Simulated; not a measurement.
**Two states of NiAg₂O₂**

```
Ni Ag O
1.0
     1.47538   -0.85181   16.19330
    -1.47538    0.85181    8.09665
     1.47538    2.55543    0.00000
Ni Ag O
2 4 4
Direct
  0.00000 0.00000 0.00000
  0.50000 0.00000 0.50000
  0.21395 0.21395 0.00000
  0.71395 0.21395 0.50000
  0.28605 0.78605 0.50000
  0.78605 0.78605 0.00000
  0.37589 0.37589 0.00000
  0.87589 0.37589 0.50000
  0.12411 0.62411 0.50000
  0.62411 0.62411 0.00000
```

Single point with r2SCAN, with U = 3.2 eV and J = 0.65 eV on Ni d (all-electron-ortho-atomic projectors). Cutoff 500 eV, PAW datasets, 4×7×6 Γ-centred k mesh, methfessel-paxton filling (width 0.1066 eV).

State A: Ni1 up, Ni2 up (collinear spin). State B: Ni1 up, Ni2 down (collinear spin).

Question: Compare the two self-consistent states.

Answer: State A is lower by 4.9 meV an atom at zero smearing. So small a gap isn't resolved on this mesh where a state is a metal.

| state | free energy (meV/atom) | largest moment in a small sphere (μB) | net moment (μB/cell) | gap on mesh (eV) | pressure (GPa) | largest force (eV/Å) |
| --- | --- | --- | --- | --- | --- | --- |
| A | 0.0 | 1.39 | 2.32 | metal | -2.2 | 0.54 |
| B | 4.9 | 1.40 | 0.00 | metal | -2.3 | 0.58 |

Origin: a database entry at a rescaled volume. Caveats: another magnetic order, which this cell may not hold, can open a gap; the k mesh is coarse if the cell is a metal.

Of two timed runs behind this (inputs of 10 atoms), the shorter took 1.7 min of wall time and the longer 1.9 min, on 2 threads (processor not recorded). The program was a development build.
